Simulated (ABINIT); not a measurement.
The system is PbO (Litharge).

```
CELL_PARAMETERS angstrom
3.99000 0.00000 0.00000
0.00000 3.99000 0.00000
0.00000 0.00000 5.01000
ATOMIC_POSITIONS crystal
Pb 0.50000 0.00000 0.76000
Pb 0.00000 0.50000 0.24000
O 0.50000 0.50000 0.00000
O 0.00000 0.00000 0.00000
```

- Program: ABINIT 10.8.3 (patched build)
- Task: relaxation of cell and atoms
- Functional: LDA
- Potentials or basis: JTH PAW LDA v2.0
- Cutoff: 626 eV
- k mesh: 6 × 6 × 5
- Occupations: fermi-dirac, width 0.05 eV
- Spin: no spin polarisation

At the start: pressure -3.5 GPa; volume 19.94 Å³/atom.

Problem. Where does the relaxation end?

Solution. Over 9 steps the energy falls by 9.4 meV/atom and the volume is 19.18 Å³/atom (-3.8 %); space group P4/nmm (No. 129, to 0.05 Å).

The path:
| step | energy change (eV) | largest force (eV/Å) | pressure (GPa) | volume (Å³) |
| --- | --- | --- | --- | --- |
| 1 | 0.0000 | 0.5794 | -3.55 | 79.76 |
| 2 | -0.0215 | 0.3472 | -2.38 | 78.90 |
| 3 | -0.0366 | 0.0973 | -0.04 | 77.29 |
| 4 | -0.0368 | 0.0710 | -0.14 | 77.32 |
| 5 | -0.0372 | 0.0183 | -0.26 | 77.24 |
| 6 | -0.0376 | 0.0089 | -0.21 | 77.03 |
| 7 | -0.0377 | 0.0049 | -0.08 | 76.85 |
| 8 | -0.0377 | 0.0051 | -0.01 | 76.77 |
| 9 | -0.0378 | 0.0149 | 0.05 | 76.70 |

Final structure:
```cif
data_structure
_symmetry_space_group_name_H-M 'P 1'
_symmetry_Int_Tables_number 1
_cell_length_a 3.9348
_cell_length_b 3.9348
_cell_length_c 4.9540
_cell_angle_alpha 90.000
_cell_angle_beta 90.000
_cell_angle_gamma 90.000
_cell_volume 76.70
loop_
_atom_site_label
_atom_site_type_symbol
_atom_site_fract_x
_atom_site_fract_y
_atom_site_fract_z
_atom_site_occupancy
Pb1 Pb 0.50000 0.00000 0.76108 1
Pb2 Pb 0.00000 0.50000 0.23892 1
O1 O 0.50000 0.50000 0.00000 1
O2 O 0.00000 0.00000 0.00000 1
```

Run time: the LDA cell relaxation behind this (4 atoms in its input) needed 12 min (wall time) on one thread of Arm Neoverse V2. Launch command: `abinit run.abi > log 2>&1`. The host was shared, so the time is rough.
